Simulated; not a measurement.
# Levels of theory for CaC2 (C2/c)

All numbers come from a PAW code. (Simulation; spin polarisation is off.)

The cell is CaC2 (C2/c) from a database structure; cell and atoms were relaxed with r2SCAN. It is monoclinic, C2/c (No. 15); conventional cell a = 6.593 Å, b = 4.168 Å, c = 7.330 Å, β = 106.7°, 16.08 Å³ an atom. Around Ca lie 8 C at 2.56–2.82 Å; around C lie 1 C at 1.25 Å and 4 Ca at 2.56–2.82 Å.

On this one geometry the levels give:
```csv
level,k mesh,gap (eV),kind,edges,least direct gap (eV),rough cost
LDA,8×8×4,1.81,indirect,"(0.219, -0.229, 0) → Y₂",2.50,11 core-seconds
PBE,8×8×4,1.96,indirect,Γ–C (0.60) → Y₂,2.63,16 core-seconds
r2SCAN,8×8×4,2.31,indirect,"(0.219, -0.229, 0) → Y₂",3.00,30 core-seconds
HSE06,4×4×2,3.28,indirect,"(0.219, -0.229, 0) → Y₂",4.03,2.1 core-minutes
DDH-PBE0,4×4×2,4.08,indirect,"(0.219, -0.229, 0) → Y₂",4.85,3 core-minutes
PBE0,4×4×2,4.02,indirect,"(0.219, -0.229, 0) → Y₂",4.79,2 core-minutes
r2SCAN0,4×4×2,4.24,indirect,"(0.219, -0.229, 0) → Y₂",5.01,3 core-minutes
```
PBE: smearing of 0.02 eV; the others have fixed occupations.
Wave cutoffs: 420 eV, 500 eV (r2SCAN, r2SCAN0).
Points off the special ones are mesh points or PBE's searched band edges, reused at the other levels.
Costs come from shared machines and give only the order; PBE's includes the band path. The runs had 4 threads of Arm Neoverse V1, with other jobs on the host.

The HSE06 gap is indirect, 3.28 eV (k = (0.219, -0.229, 0) to Y₂), below the direct gap of 4.03 eV at Y₂.

r2SCAN covers 26 % of the step from PBE to HSE06, while HSE06 needs about 4 times r2SCAN's rough cost (on a coarser mesh). Among these functionals the gap stays indirect.

On the PBEsol cell (a = 6.519 Å, b = 4.087 Å, c = 7.290 Å, β = 106.1°), with PBEsol: The zone-centre optical frequencies run from 87 to 1880 cm⁻¹, none imaginary (the rest of the zone wasn't tested). The long-range field leaves the highest mode where it is. ε∞: a tensor with principal values 3.78, 4.24, 4.30. With the ions relaxed, ε⁰ is a tensor with principal values 8.7, 9.1, 9.9. Born charges, averaged over directions: Ca +2.27, C -1.14 e.

Coordinates of k points refer to the reciprocal vectors of the primitive cell of the runs.
